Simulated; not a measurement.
# Notes on YbSe

```xyz
4
Lattice="0.0000 6.0283 6.0283 3.0142 0.0000 3.0142 3.0142 3.0142 0.0000" Properties=species:S:1:pos:R:3 pbc="T T T"
Yb    3.0142    3.0142    3.0142
Yb    3.0142    6.0283    6.0283
Se    0.0000    0.0000    0.0000
Se    0.0000    3.0142    3.0142
```

The numbers come from plane-wave PAW DFT: PBE, with U_eff = 3.17 eV on Yb f (all-electron-ortho-atomic projectors), collinear spin, 420 eV, 3×6×6 Γ-centred k points, gaussian occupations (width 0.1772 eV). Nothing was relaxed.

The state carries no moments; the state need not be the lowest.

**Stress.** The pressure is -2.0 GPa (compression positive), so with the atoms held at these fractions the cell would first shrink.
**Contacts.** Yb–Se at 3.01 Å: least valence density 0.18 e/Å³ and ELF 0.15 there. Both are smooth PAW fields, read partly inside the augmentation spheres.
**Electronic structure.** The gap is 0.55 eV, indirect or between spins (the least direct gap found is 0.76 eV).
**Charges.** Bader charges in e: Yb +1.42, Se -1.42. In the mean Yb gives up most and Se takes most.
**Band edges.** Within 0.7 eV of the edges, the states project mainly on Yb f (98 %) below the gap and on Yb d (91 %) above it.

Origin: a database entry at a rescaled volume. Caveats: the input typed no starting moments; wide smearing.

The run behind this (4 atoms in its input) took 47 s of wall time on one thread (processor not recorded). The program was a development build.
